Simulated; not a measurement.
Vibrations of CsH (Pm-3m) by finite displacements

```
CELL_PARAMETERS angstrom
3.72466 0.00000 0.00000
0.00000 3.72466 0.00000
0.00000 0.00000 3.72466
ATOMIC_POSITIONS crystal
Cs 0.00000 0.00000 0.00000
H 0.50000 0.50000 0.50000
```

Level of theory, where no other is named: PBEsol, all-electron LAPW, scalar-relativistic. k mesh 6×6×6, fixed occupations, basis error target 0.5 meV/atom. The cell was relaxed by PAW under this functional, which moved its volume by -7 % from the database entry's. The structure is one entry of a database and needn't be the stable phase.

Atoms are displaced by 0.01 Å in the smallest supercells that hold the wave vectors of a 2×2×2 mesh. Negative values stand for unstable modes. The zone centre has no LO-TO term.

(1) What are the phonon energies at the solved wave vectors, in cm⁻¹?

(2) Is the structure dynamically stable at these wave vectors?

(3) How do the optical zone-centre modes decompose, and which are active?

(4) How well do frozen-core PAW files reproduce these all-electron values?

(5) The cell is scaled evenly to 50.122 and 53.223 Å³ (from 51.673), with free atoms relaxed and the shape held. What are the mode Grüneisen parameters γ = −d ln ω/d ln V?

(6) Linear response on PAW files adds the field. What are the dielectric tensor, the Born charges and the LO shift?

Results:

(1) 

```tsv
q	point	modes (cm⁻¹)
0.000 0.000 0.000	Gamma	363.1 (×3)
0.500 0.000 0.000	X	26.2 (×2), 90.1, 438.9 (×2), 692.5
0.500 0.500 0.000	M	20.7, 79.5 (×2), 349.8, 465.4 (×2)
0.500 0.500 0.500	R	73.2 (×3), 533.7 (×3)
```

(2) Yes, no mode is unstable there, though one zone-boundary mode is very soft; wave vectors off this mesh aren't tested.

(3) Point group m-3m: Γ_opt = T1u.

```tsv
label	cm⁻¹	activity	mostly
T1u	363.1	IR	H (99 %)
```

(4) With a cutoff of 420 eV and displacements of 0.0025 Å, the r.m.s. difference over the modes is 0.1 cm⁻¹; the largest difference is 363.4 (PAW) against 363.1 cm⁻¹ (LAPW).

(5) For the highest mode, 709.2 cm⁻¹ in the small cell and 676.8 in the large one give γ ≈ 0.78. From the change of the dynamical matrix on each mode:

| point | cm⁻¹ | γ |
| --- | --- | --- |
| Gamma | 363.1 | 2.46 |
| X | 26.2 | 3.27 |
| X | 90.1 | 1.40 |
| X | 438.9 | 2.11 |
| X | 692.5 | 0.78 |
| M | 20.7 | 5.02 |
| M | 79.5 | 1.72 |
| M | 349.8 | 2.66 |
| M | 465.4 | 1.03 |
| R | 73.2 | 1.77 |
| R | 533.7 | 1.16 |

Weighted by the modes' heat capacities at 300 K, the mean on this mesh is 2.24; it moves with the q mesh, and a coarse one overweights the zone boundary.

(6) ε∞ = (3.94, 3.94, 3.94) along x, y, z with local fields. Born charges (xx, yy, zz): Cs1 (1.16, 1.16, 1.16); H2 (-1.16, -1.16, -1.16). The highest zone-centre mode lies at 363.4 cm⁻¹ without the macroscopic field and at 676.6 cm⁻¹ with it, for q along x. Lyddane-Sachs-Teller then gives ε₀ = ε∞ (ω_LO/ω_TO)² = 13.67. With the ions free to follow the field, the program's ε₀ is (13.67, 13.67, 13.67).

Known limits: a very soft zone-boundary mode, near an instability or sensitive to the mesh; the frozen-core PAW files of the compared runs were fitted under PBE, their cores solved anew for this functional; field response not resolved by the mesh; semilocal gaps are low, and ε∞ tends to come out large.

Time and hardware: 3 of the runs behind this (PBEsol phonon) took 14 s to 2.1 min of wall time each, on one thread of Arm Neoverse V2. Launch command: `dft run input.yaml --threads 1 --pin off --max-ram 3072MiB --backend cpu --events-out ev --progress --plain --runs-dir out`. The hosts were shared with other jobs. The program was a development build.
